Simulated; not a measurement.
The system is SnAs.

```
CELL_PARAMETERS angstrom
0.00000 2.84050 2.84050
2.84050 0.00000 2.84050
2.84050 2.84050 0.00000
ATOMIC_POSITIONS crystal
Sn 0.00000 0.00000 0.00000
As 0.50000 0.50000 0.50000
```

```yaml
Program: an electronic-structure code
Task: relaxation of cell and atoms
Functional: BLYP
Potentials_or_basis: built-in PAW
Cutoff: "420 eV (not typed: the program's choice for these potentials)"
k_mesh: 8 × 8 × 8
Occupations: fermi-dirac, width 0.05 eV
Spin: no spin polarisation
```

At the start: volume 22.92 Å³/atom.

**Question.** How do energy, volume and symmetry change on relaxing?

**Answer.** It ends after 6 steps and the volume is 26.53 Å³/atom (+15.8 %); space group Fm-3m (No. 225, to 0.05 Å).

Step by step:
```
step  energy change (eV)  largest force (eV/Å)  volume (Å³)
   1              0.0000                0.0000        45.84
   2             -0.1986                0.0000        52.87
   3             -0.1987                0.0000        53.00
   4             -0.2005                0.0000        53.00
   5             -0.2005                0.0000        53.06
   6             -0.2005                0.0000        53.06
```

Final structure:
```
CELL_PARAMETERS angstrom
0.00000 2.98249 2.98249
2.98249 0.00000 2.98249
2.98249 2.98249 0.00000
ATOMIC_POSITIONS crystal
Sn 0.00000 0.00000 0.00000
As 0.50000 0.50000 0.50000
```

Caveat: the volume moved by over 15 %; the plane-wave basis is chosen anew once the cell has moved, so the energies of steps on either side of that aren't comparable; the volume moved by +16 % from the deposited cell, more than functionals usually miss; the PAW data sets come from PBE, with cores solved anew for the run's functional, which leaves a small shift of forces and pressure.

The BLYP cell relaxation behind this (2 atoms in its input) took 4.9 s on 2 threads of Arm Neoverse V1, with a peak memory of 0.34 GiB. Launch command: `dft run input.yaml --threads 2 --pin off --max-ram 5120MiB --backend cpu --events-out ev --progress --plain --runs-dir out`. The host was shared, so the time is rough. The program was a development build.
